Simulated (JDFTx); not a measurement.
The system is SiO2.

```
CELL_PARAMETERS angstrom
3.97557 2.29530 2.61654
-3.97557 2.29530 2.61654
0.00000 -4.59060 2.61654
ATOMIC_POSITIONS crystal
Si 0.28433 0.50000 0.71567
Si 0.50000 0.71567 0.28433
Si 0.71567 0.28433 0.50000
O 0.33352 0.66648 0.00000
O 0.66648 0.00000 0.33352
O 0.00000 0.33352 0.66648
O 0.69051 0.50000 0.30949
O 0.50000 0.30949 0.69051
O 0.30949 0.69051 0.50000
```

The cell comes from a database or a generator and needn't be the stable form of this composition.

```yaml
Program: JDFTx 1.7.0 (patched build)
Task: single point
Functional: PBEsol
Potentials_or_basis: PseudoDojo-SR-PBEsol-0.4.1-standard with smoothed tails
Cutoff: 1143 eV
Density_cutoff: 9143 eV
k_mesh: 5 × 5 × 5
Occupations: fermi-dirac, width 0.05 eV
Spin: no spin polarisation
```

On this cell: pressure 1.3 GPa; largest force 0.192 eV/Å; band gap on the k mesh 5.75 eV, indirect (least direct gap 5.78 eV).

The same run follows on a disturbed copy (atoms moved at random, drawn with an rms of 0.05 Å):

```xyz
9
Lattice="3.9756 2.2953 2.6165 -3.9756 2.2953 2.6165 0.0000 -4.5906 2.6165" Properties=species:S:1:pos:R:3 pbc="T T T"
Si   -0.8466   -1.4350    3.9936
Si   -0.8778    1.5171    3.9424
Si    1.7612   -0.0114    3.9587
O    -1.3341    2.2903    2.5929
O     2.6346    0.0375    2.5339
O    -1.3263   -2.2599    2.6223
O     0.7790    1.2687    3.9503
O     0.7257   -1.3329    3.9185
O    -1.4897   -0.0043    3.9578
```

Problem. What changes?

Solution. The energy moves by +56.0 meV/atom; pressure 3.0 GPa; largest force 4.288 eV/Å; band gap on the k mesh 5.69 eV, indirect (least direct gap 5.75 eV).

Forces on the atoms (eV/Å):
```
Si  -0.437 -1.569 -2.327
Si   2.217 -2.269 -2.509
Si  -1.551 -0.460 -1.923
O   -0.326 -0.899  1.386
O   -1.454  1.336  3.806
O    1.173  0.119  1.562
O   -1.376  0.920 -0.155
O    2.721  0.866  0.108
O   -0.967  1.956  0.053
```

Stress tensor (GPa, compression positive):
```
 1.47 -2.68 -0.31
-2.68  3.77  0.72
-0.31  0.72  3.65
```

Caveats: the empty levels aren't tightly converged; an odd mesh through Γ misses points on the zone boundary, where band edges often lie.

Run times: of two timed runs behind this (PBEsol single point; inputs of 9 atoms), the shorter took 19 min of wall time and the longer 67 min, on one thread of Intel Xeon at 2.5 GHz (Skylake/Cascade Lake). Launch command: `jdftx -c 1 -i SiO2.in -o SiO2.out`. The hosts were shared with other jobs.
